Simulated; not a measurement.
## LiAg: pressure and energy less free atoms against volume scale

Results calculated with an electronic-structure code, not measured. Periodic Kohn-Sham DFT of a crystal at fixed atoms, scaled to volume_scale times the given cell; pressure positive in compression, energy less spherical unpolarised free atoms, largest_vzz the field gradient of largest size among the nuclei.

The cell before it is scaled or strained (space group Pm-3m, No. 221):
```
CELL_PARAMETERS angstrom
3.12270 0.00000 0.00000
0.00000 3.12270 0.00000
0.00000 0.00000 3.12270
ATOMIC_POSITIONS crystal
Li 0.50000 0.50000 0.50000
Ag 0.00000 0.00000 0.00000
```

Settings of every row: method all-electron LAPW; functional LDA; relativity scalar; k mesh 12x12x12; filling fermi-dirac; smearing width 0.05 eV; basis error target 1 meV/atom; nucleus gaussian.

Atom start moment: 0 on all atoms.

Limits: the cell comes from a prototype or a list of computed structures and needn't be the stable phase.

| row | volume scale | V (Å³/atom) | pressure (GPa) | energy less free atoms (eV/atom) |
| --- | --- | --- | --- | --- |
| 1 | 0.9405 | 14.319 | -0.891 | -3.1352 |
| 2 | 0.98 | 14.921 | -2.906 | -3.1279 |
| 3 | 1 | 15.226 | -3.747 | -3.1216 |
| 4 | 1.02 | 15.53 | ? | ? |
| 5 | 1.06 | 16.139 | -5.708 | -3.0943 |

Question: what pressure and energy less free atoms should row 4 give?

Worked fit of pressure. Take u = (V_r/V)^(2/3) − 1 with V_r = 15.073 Å³ an atom, which is twice the finite (Eulerian) strain; such expansions in the strain, on which the Birch-Murnaghan equation of state is built, carry the rest volume and the bulk modulus. The shown rows have u = 0.0348, 0.00678, -0.00671, -0.04453. Least squares give pressure = −3.3384 + 62.804 × u + 215.57 × u² GPa; a straight line predicts inner rows, each left out in turn, worse (root mean square 0.22 against 0.0067 GPa). The rows lie off it by 0.001, -0.003, 0.003, 0.000. The withheld row has u = -0.01972, so the fit gives −3.3384 + 62.804 × (-0.01972) + 215.57 × (-0.01972)² = -4.493 GPa.

The calculation gave -4.486 GPa. The fit lies 0.007 GPa (0.15 % of the column's range) below it; its largest miss of a shown row is 0.003 GPa.

Worked fit of energy less free atoms. Take u = (V_r/V)^(2/3) − 1 with V_r = 15.073 Å³ an atom, which is twice the finite (Eulerian) strain; such expansions in the strain, on which the Birch-Murnaghan equation of state is built, carry the rest volume and the bulk modulus. The shown rows have u = 0.0348, 0.00678, -0.00671, -0.04453. Least squares give energy less free atoms = −3.12496 − 0.4672 × u + 4.97 × u² eV/atom; a straight line predicts inner rows, each left out in turn, worse (root mean square 0.0051 against 2e-06 eV/atom). All shown rows lie on it to the printed digit. The withheld row has u = -0.01972, so the fit gives −3.12496 − 0.4672 × (-0.01972) + 4.97 × (-0.01972)² = -3.1138 eV/atom.

The calculation gave -3.1138 eV/atom. The fit meets it to the printed digit.

Time and hardware: 5 timed runs behind this (inputs of 2 atoms) took 9 to 14 s of wall time each (median 9.2 s), on one thread (processor not recorded). The program was a development build.
